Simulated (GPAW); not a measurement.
The system is HgTe.

```
Hg Te
1.0
     0.00000    3.18000    3.18000
     3.18000    0.00000    3.18000
     3.18000    3.18000    0.00000
Hg Te
1 1
Direct
  0.00000 0.00000 0.00000
  0.50000 0.50000 0.50000
```

Measurements of this composition are mostly on another form, of space group No. 216.

```yaml
Program: GPAW 26.7.0
Task: single point
Functional: PBE
Potentials_or_basis: GPAW PAW data sets (gpaw-data 1.2.1)
Cutoff: 600 eV
Basis: pw
k_mesh: 7 × 7 × 7
Occupations: fermi-dirac, width 0.05 eV
Spin: no spin polarisation
```

On this cell: pressure -3.8 GPa; largest force zero by symmetry; band gap on the k mesh none (metal or under the smearing width).

The same run follows on a disturbed copy (atoms moved at random, drawn with an rms of 0.05 Å):

```xyz
2
Lattice="0.0000 3.1800 3.1800 3.1800 0.0000 3.1800 3.1800 3.1800 0.0000" Properties=species:S:1:pos:R:3 pbc="T T T"
Hg    0.0923   -0.0104   -0.0021
Te    3.1737    3.1553    3.2190
```

What does the disturbed cell give?

The energy (extrapolated to zero smearing) moves by +2.0 meV/atom; pressure -3.6 GPa; largest force 0.072 eV/Å; band gap on the k mesh none (metal or under the smearing width).

Forces on the atoms (eV/Å):
```
Hg  -0.067 -0.008  0.025
Te   0.067  0.008 -0.025
```

Stress tensor (GPa, compression positive):
```
-3.46  0.00  0.01
 0.00 -3.73  0.00
 0.01  0.00 -3.69
```

Run times: of two timed runs behind this (PBE single point; inputs of 2 atoms), the shorter needed 12 s of wall time and the longer 2.4 min, on one thread of Arm Neoverse V1 or Intel Xeon 6975P-C (Granite Rapids). The hosts were shared with other jobs, which can slow a run.
